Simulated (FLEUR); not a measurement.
A run of FLEUR MaX-R8.1 (later development tree) is set up as follows.

The input inp.xml:

```xml
<?xml version="1.0" encoding="UTF-8" standalone="no"?>
<fleurInput fleurInputVersion="0.39">
   <comment>
      TiRh3                                                                                               
   </comment>
   <calculationSetup>
      <cutoffs Kmax="4.14" Gmax="12.8" GmaxXC="12.8" numbands="0"/>
      <scfLoop itmax="80" minDistance="0.0001" maxIterBroyd="30" imix="Anderson" alpha="0.05" precondParam="0.0" spinf="2.0" sdNocoIR="T"/>
      <coreElectrons ctail="F" frcor="F" kcrel="0" coretail_lmax="0"/>
      <xcFunctional name="LibXC" relativisticCorrections="F">
         <LibXCName exchange="mgga_x_r2scan" correlation="mgga_c_r2scan"/>
         <AuxGGA exchange="117" correlation="130"/>
      </xcFunctional>
      <magnetism jspins="1"/>
      <soc l_soc="F" theta="0.0" phi="0.0" spav="F"/>
      <expertModes spex="0" secvar="F"/>
      <geometryOptimization l_f="F" forcealpha="1.0" forcemix="BFGS" epsdisp="0.00001" epsforce="0.00001"/>
      <ldaU l_linMix="F" mixParam="0.05" spinf="1.0"/>
   </calculationSetup>
   <cell>
      <bzIntegration valenceElectrons="63.0" mode="hist" fermiSmearingEnergy="0.00183747">
         <kPointListSelection listName="default-1"/>
         <!-- k-points included here -->
         <xi:include xmlns:xi="http://www.w3.org/2001/XInclude" href="kpts.xml"> </xi:include>
      </bzIntegration>
      <!-- symmetry operations included here -->
      <xi:include xmlns:xi="http://www.w3.org/2001/XInclude" href="sym.xml"> </xi:include>
      <bulkLattice scale="1.0">
         <bravaisMatrix>
            <row-1>    7.2225332482211995     0.0000000000000000     0.0000000000000000</row-1>
            <row-2>    0.0000000000000000     7.2225332482211995     0.0000000000000000</row-2>
            <row-3>    0.0000000000000000     0.0000000000000000     7.2225332482211995</row-3>
         </bravaisMatrix>
      </bulkLattice>
   </cell>
   <atomSpecies>
      <species name="Rhodium (Rh)" element="Rh" atomicNumber="45">
         <mtSphere radius="2.37" gridPoints="783" logIncrement="0.016"/>
         <atomicCutoffs lmax="9" lnonsphr="9"/>
         <electronConfig flipSpins="F">
            <coreConfig>(1s1/2) (2s1/2) (2p1/2) (2p3/2) (3s1/2) (3p1/2) (3p3/2) (3d3/2) (3d5/2)</coreConfig>
            <valenceConfig>(4s1/2) (4p1/2) (4p3/2) (5s1/2) (4d3/2) (4d5/2)</valenceConfig>
            <stateOccupation state="(5s1/2)" spinUp="0.500000" spinDown="0.500000"/>
            <stateOccupation state="(4d3/2)" spinUp="1.600000" spinDown="1.600000"/>
            <stateOccupation state="(4d5/2)" spinUp="2.400000" spinDown="2.400000"/>
         </electronConfig>
         <energyParameters s="5" p="5" d="4" f="4"/>
         <lo type="SCLO" l="0" n="4" eDeriv="0"/>
         <lo type="SCLO" l="1" n="4" eDeriv="0"/>
         <lo type="SCLO" l="1" n="4" eDeriv="1"/>
         <lo type="SCLO" l="2" n="4" eDeriv="2"/>
         <lo type="SCLO" l="3" n="4" eDeriv="2"/>
      </species>
      <species name="Titanium (Ti)" element="Ti" atomicNumber="22">
         <mtSphere radius="2.37" gridPoints="783" logIncrement="0.015"/>
         <atomicCutoffs lmax="9" lnonsphr="9"/>
         <electronConfig flipSpins="F">
            <coreConfig>(1s1/2) (2s1/2) (2p1/2) (2p3/2)</coreConfig>
            <valenceConfig>(3s1/2) (3p1/2) (3p3/2) (4s1/2) (3d3/2) (3d5/2)</valenceConfig>
            <stateOccupation state="(3d3/2)" spinUp="0.400000" spinDown="0.400000"/>
            <stateOccupation state="(3d5/2)" spinUp="0.600000" spinDown="0.600000"/>
         </electronConfig>
         <energyParameters s="4" p="4" d="3" f="4"/>
         <lo type="SCLO" l="0" n="3" eDeriv="0"/>
         <lo type="SCLO" l="1" n="3" eDeriv="0"/>
         <lo type="SCLO" l="1" n="3" eDeriv="1"/>
         <lo type="SCLO" l="2" n="3" eDeriv="2"/>
         <lo type="SCLO" l="3" n="4" eDeriv="2"/>
      </species>
   </atomSpecies>
   <atomGroups>
      <atomGroup species="Rhodium (Rh)">
         <relPos label="                   1">1.000/2.000 1.000/2.000 .0000000000</relPos>
         <relPos label="                   2">1.000/2.000 .0000000000 1.000/2.000</relPos>
         <relPos label="                   3">.0000000000 1.000/2.000 1.000/2.000</relPos>
         <force calculate="T" relaxXYZ="TTT"/>
      </atomGroup>
      <atomGroup species="Titanium (Ti)">
         <relPos label="                   4">.0000000000 .0000000000 .0000000000</relPos>
         <force calculate="T" relaxXYZ="TTT"/>
      </atomGroup>
   </atomGroups>
   <output dos="F" band="F" slice="F">
      <checks vchk="F" cdinf="F"/>
      <bandDOS minEnergy="-.5*Htr" maxEnergy="0.5*Htr" sigma="0.015" storeEVData="T"/>
      <vacuumDOS vacdos="F" integ="F" star="F" nstars="0" locx1="0.0" locy1="0.0" locx2="0.0" locy2="0.0" nstm="0" tworkf="0.0"/>
      <unfoldingBand unfoldBand="F" supercellX="1" supercellY="1" supercellZ="1"/>
      <plotting iplot="0" polar="F">
         <plot TwoD="T" vec1="  1.0  0.0  0.0" vec2="  0.0  1.0  0.0" vec3="  0.0  0.0  1.0" zero="  0.0  0.0  0.0" file="plot"/>
      </plotting>
      <chargeDensitySlicing numkpt="0" minEigenval="0.0" maxEigenval="0.0" nnne="0" pallst="F"/>
      <specialOutput eonly="F"/>
      <moessbauerParams electricFieldGradient="T" isomerShift="T" coreHyperfine="T" valenceHyperfine="T"/>
      <magneticCircularDichroism mcd="F" energyLo="-10.0" energyUp="0.0"/>
   </output>
  <!-- We include the file relax.xml here to enable relaxations (see documentation) -->
  <xi:include xmlns:xi="http://www.w3.org/2001/XInclude" href="relax.xml"> <xi:fallback/> </xi:include>
</fleurInput>
```

File crystal.txt:

```
TiRh3
&input cartesian=F /
3.8220000000  0.0000000000  0.0000000000
0.0000000000  3.8220000000  0.0000000000
0.0000000000  0.0000000000  3.8220000000
1.8897261246
1.0 1.0 1.0

4
45 0.5000000000  0.5000000000  0.0000000000
45 0.5000000000  0.0000000000  0.5000000000
45 0.0000000000  0.5000000000  0.5000000000
22 0.0000000000  0.0000000000  0.0000000000

&kpt div1=7 div2=7 div3=7 gamma=T /
```

inp.xml (bands)

```
<?xml version="1.0" encoding="UTF-8" standalone="no"?>
<fleurInput fleurInputVersion="0.39">
   <comment>
      TiRh3                                                                                               
   </comment>
   <calculationSetup>
      <cutoffs Kmax="4.14" Gmax="12.8" GmaxXC="12.8" numbands="0"/>
      <scfLoop itmax="80" minDistance="0.0001" maxIterBroyd="30" imix="Anderson" alpha="0.05" precondParam="0.0" spinf="2.0" sdNocoIR="T"/>
      <coreElectrons ctail="F" frcor="F" kcrel="0" coretail_lmax="0"/>
      <xcFunctional name="LibXC" relativisticCorrections="F">
         <LibXCName exchange="mgga_x_r2scan" correlation="mgga_c_r2scan"/>
         <AuxGGA exchange="117" correlation="130"/>
      </xcFunctional>
      <magnetism jspins="1"/>
      <soc l_soc="F" theta="0.0" phi="0.0" spav="F"/>
      <expertModes spex="0" secvar="F"/>
      <geometryOptimization l_f="F" forcealpha="1.0" forcemix="BFGS" epsdisp="0.00001" epsforce="0.00001"/>
      <ldaU l_linMix="F" mixParam="0.05" spinf="1.0"/>
   </calculationSetup>
   <cell>
      <bzIntegration valenceElectrons="63.0" mode="hist" fermiSmearingEnergy="0.00183747">
         <kPointListSelection listName="path-1"/>
         <!-- k-points included here -->
         <xi:include xmlns:xi="http://www.w3.org/2001/XInclude" href="kpts.xml"> </xi:include>
      </bzIntegration>
      <!-- symmetry operations included here -->
      <xi:include xmlns:xi="http://www.w3.org/2001/XInclude" href="sym.xml"> </xi:include>
      <bulkLattice scale="1.0">
         <bravaisMatrix>
            <row-1>    7.2225332482211995     0.0000000000000000     0.0000000000000000</row-1>
            <row-2>    0.0000000000000000     7.2225332482211995     0.0000000000000000</row-2>
            <row-3>    0.0000000000000000     0.0000000000000000     7.2225332482211995</row-3>
         </bravaisMatrix>
      </bulkLattice>
   </cell>
   <atomSpecies>
      <species name="Rhodium (Rh)" element="Rh" atomicNumber="45">
         <mtSphere radius="2.37" gridPoints="783" logIncrement="0.016"/>
         <atomicCutoffs lmax="9" lnonsphr="9"/>
         <electronConfig flipSpins="F">
            <coreConfig>(1s1/2) (2s1/2) (2p1/2) (2p3/2) (3s1/2) (3p1/2) (3p3/2) (3d3/2) (3d5/2)</coreConfig>
            <valenceConfig>(4s1/2) (4p1/2) (4p3/2) (5s1/2) (4d3/2) (4d5/2)</valenceConfig>
            <stateOccupation state="(5s1/2)" spinUp="0.500000" spinDown="0.500000"/>
            <stateOccupation state="(4d3/2)" spinUp="1.600000" spinDown="1.600000"/>
            <stateOccupation state="(4d5/2)" spinUp="2.400000" spinDown="2.400000"/>
         </electronConfig>
         <energyParameters s="5" p="5" d="4" f="4"/>
         <lo type="SCLO" l="0" n="4" eDeriv="0"/>
         <lo type="SCLO" l="1" n="4" eDeriv="0"/>
         <lo type="SCLO" l="1" n="4" eDeriv="1"/>
         <lo type="SCLO" l="2" n="4" eDeriv="2"/>
         <lo type="SCLO" l="3" n="4" eDeriv="2"/>
      </species>
      <species name="Titanium (Ti)" element="Ti" atomicNumber="22">
         <mtSphere radius="2.37" gridPoints="783" logIncrement="0.015"/>
         <atomicCutoffs lmax="9" lnonsphr="9"/>
         <electronConfig flipSpins="F">
            <coreConfig>(1s1/2) (2s1/2) (2p1/2) (2p3/2)</coreConfig>
            <valenceConfig>(3s1/2) (3p1/2) (3p3/2) (4s1/2) (3d3/2) (3d5/2)</valenceConfig>
            <stateOccupation state="(3d3/2)" spinUp="0.400000" spinDown="0.400000"/>
            <stateOccupation state="(3d5/2)" spinUp="0.600000" spinDown="0.600000"/>
         </electronConfig>
         <energyParameters s="4" p="4" d="3" f="4"/>
         <lo type="SCLO" l="0" n="3" eDeriv="0"/>
         <lo type="SCLO" l="1" n="3" eDeriv="0"/>
         <lo type="SCLO" l="1" n="3" eDeriv="1"/>
         <lo type="SCLO" l="2" n="3" eDeriv="2"/>
         <lo type="SCLO" l="3" n="4" eDeriv="2"/>
      </species>
   </atomSpecies>
   <atomGroups>
      <atomGroup species="Rhodium (Rh)">
         <relPos label="                   1">1.000/2.000 1.000/2.000 .0000000000</relPos>
         <relPos label="                   2">1.000/2.000 .0000000000 1.000/2.000</relPos>
         <relPos label="                   3">.0000000000 1.000/2.000 1.000/2.000</relPos>
         <force calculate="T" relaxXYZ="TTT"/>
      </atomGroup>
      <atomGroup species="Titanium (Ti)">
         <relPos label="                   4">.0000000000 .0000000000 .0000000000</relPos>
         <force calculate="T" relaxXYZ="TTT"/>
      </atomGroup>
   </atomGroups>
   <output dos="F" band="T" slice="F">
      <checks vchk="F" cdinf="F"/>
      <bandDOS minEnergy="-.5*Htr" maxEnergy="0.5*Htr" sigma="0.015" storeEVData="T"/>
      <vacuumDOS vacdos="F" integ="F" star="F" nstars="0" locx1="0.0" locy1="0.0" locx2="0.0" locy2="0.0" nstm="0" tworkf="0.0"/>
      <unfoldingBand unfoldBand="F" supercellX="1" supercellY="1" supercellZ="1"/>
      <plotting iplot="0" polar="F">
         <plot TwoD="T" vec1="  1.0  0.0  0.0" vec2="  0.0  1.0  0.0" vec3="  0.0  0.0  1.0" zero="  0.0  0.0  0.0" file="plot"/>
      </plotting>
      <chargeDensitySlicing numkpt="0" minEigenval="0.0" maxEigenval="0.0" nnne="0" pallst="F"/>
      <specialOutput eonly="F"/>
      <moessbauerParams electricFieldGradient="T" isomerShift="T" coreHyperfine="T" valenceHyperfine="T"/>
      <magneticCircularDichroism mcd="F" energyLo="-10.0" energyUp="0.0"/>
   </output>
  <!-- We include the file relax.xml here to enable relaxations (see documentation) -->
  <xi:include xmlns:xi="http://www.w3.org/2001/XInclude" href="relax.xml"> <xi:fallback/> </xi:include>
</fleurInput>
```

Potentials or basis: all-electron, FLAPW.

Run with:

```console
$ inpgen -f crystal.txt -profile fastHighL
$ # inp.xml edited to the form shown
$ fleur_MPI
$ fleur_MPI   # second run, on inp.xml (bands)
```

**Question.** Estimate the band gap along the path.

**Answer.** None (metal or under the smearing width).

Levels at the corners of the path, in eV from the Fermi level:
```csv
point,band 29,band 30,band 31,band 32,band 33,band 34
Γ,0.87,1.40,1.40,1.40,2.79,2.79
X,-1.15,-1.15,-0.96,0.03,1.14,1.14
M,-1.63,-1.63,-1.14,-0.85,-0.73,1.54
Γ,0.87,1.40,1.40,1.40,2.79,2.79
R,0.95,0.95,0.95,1.10,1.10,1.10
X,-1.15,-1.15,-0.96,0.03,1.14,1.14
M,-1.63,-1.63,-1.14,-0.85,-0.73,1.54
R,0.95,0.95,0.95,1.10,1.10,1.10
```

Caveat: the meta-GGA is that of a development version, with a GGA for the radial functions and cores and without core tails.

Run time: the r2SCAN band structure behind this (4 atoms in its input) needed 82 s (wall time) on one thread of Arm Neoverse V1. The command was `inpgen -f crystal.txt -profile fastHighL; fleur_MPI; fleur_MPI (bands)`. The host was shared, so the time is rough.
